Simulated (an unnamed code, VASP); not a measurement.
MoSe2 in VASP and in the unnamed code

File INCAR:

```
ALGO = Normal
EDIFF = 1E-6
ENCUT = 520
GGA = PS
ISIF = 2
ISMEAR = 0
ISPIN = 2
LASPH = True
LCHARG = True
LELF = True
LMAXMIX = 4
LORBIT = 11
LREAL = False
LVHAR = True
LWAVE = False
MAGMOM = 0 0 0
NBANDS = 24
NELM = 150
PREC = Accurate
SIGMA = 0.05
```

The input KPOINTS:

```
k-points
0
Gamma
  7 7 7
```

Contents of POSCAR:

```
MoSe2
1.0
    1.6460005300      0.9503188500      6.4639983700
   -1.6460005300      0.9503188500      6.4639983700
    0.0000000000     -1.9006377000      6.4639983700
Mo Se
1 2
Direct
    0.6667000000      0.6667000000      0.6667000000
    0.2503666667      0.2503666667      0.2503666667
    0.4167000000      0.4167000000      0.4167000000
```

Input for the unnamed code:

```yaml
crystal:
  lattice:
    - [1.64600053, 0.95031885, 6.46399837]
    - [-1.64600053, 0.95031885, 6.46399837]
    - [0.0, -1.9006377, 6.46399837]
  atoms:
    - { symbol: Mo, position: [0.6667, 0.6667, 0.6667], spin: 2.0 }
    - { symbol: Se, position: [0.2503666667, 0.2503666667, 0.2503666667] }
    - { symbol: Se, position: [0.4167, 0.4167, 0.4167] }
basis:
  ecutwfc: 420
  ecutrho_ratio: 4
kpoints:
  mp_grid: { grid: [7, 7, 7] }
hamiltonian:
  xc: pbesol
  hubbard:
    sites:
      - { site: 0, l: d, u_eff: 0.0, starting_ns: [{ spin: up, occupation_matrix: s0up }, { spin: down, occupation_matrix: s0down }] }
    occupation_matrices:
      s0up:
        matrix:
          - [0.97, 0.0, 0.0, 0.0, 0.0]
          - [0.0, 0.02003, 0.0, 0.0, -0.0057]
          - [0.0, 0.0, 0.02, 0.0, 0.0]
          - [0.0, 0.0, 0.0, 0.02, 0.0]
          - [0.0, -0.0057, 0.0, 0.0, 0.96997]
      s0down:
        matrix:
          - [0.02, 0.0, 0.0, 0.0, 0.0]
          - [0.0, 0.02, 0.0, 0.0, 0.0]
          - [0.0, 0.0, 0.02, 0.0, 0.0]
          - [0.0, 0.0, 0.0, 0.02, 0.0]
          - [0.0, 0.0, 0.0, 0.0, 0.02]
    ns_hold: { iters: 10 }
scf:
  occupations: { method: gaussian, width: 0.05 }
  lower_state_search: "off"
  max_iter: 150
output:
  forces: true
  stress: true
  eigenvalues: true
  populations: true
  hubbard: { sites: [{ site: 0, l: d }] }
  write_density: true
  write_potential: true
  elf: true
  volumetric_format: npy
magnetization:
  spin_polarized: true
```

Alike in both runs: task single point; functional PBEsol; k mesh 7 × 7 × 7; occupations gaussian, width 0.05 eV; collinear spin.

```csv
,VASP,unnamed code
version,VASP 6.6.1,unnamed code
potentials or method,"VASP PAW PBE potentials, release 64 (Mo_sv, Se)","scalar-relativistic, plane waves, PAW"
plane-wave cutoff (eV),520,420
valence electrons in the cell,26,46
```

The unnamed code gave:

```
gap on the k mesh at the Fermi level (eV)       : 1.04
least direct gap on the mesh (eV)               : 1.82
pressure (GPa)                                  : 2.9
largest component of the traceless stress (GPa) : 3.58
rms of the force components (eV/Å)              : 0.360
net moment per atom (μB)                        : 0.00
```

**Question.** What did VASP give for the same quantities?

**Answer.** gap on the k mesh at the Fermi level (eV): 1.04; least direct gap on the mesh (eV): 1.82; pressure (GPa): 3.3; largest component of the traceless stress (GPa): 3.66; rms of the force components (eV/Å): 0.384; net moment per atom (μB): 0.00.

Atom by atom the forces differ by 0.024 eV/Å (rms over components). The functional is the same, so the differences come from potentials, cutoffs and numerics. The two sets of potentials don't hold the same shells in valence. The unnamed code warned: «seeded_moment_not_kept».

Caveats: the PAW data sets were made with another functional, which shifts forces and pressure a little (VASP); an odd mesh through Γ misses points on the zone boundary, where band edges often lie. Expect the measured gap to be larger: semilocal functionals such as PBEsol lack the derivative discontinuity.

Time and hardware:

- unnamed code: 29 s of wall time on 2 threads of an Intel Xeon 6975P-C (Granite Rapids), started by `dft run input.yaml --threads 2 --pin off --max-ram 3072MiB --backend cpu --events-out ev --progress --plain --runs-dir out`.

Each run was timed once on a shared host, so it is rough. A run may also have computed things that aren't shown. The unnamed code was a development build.
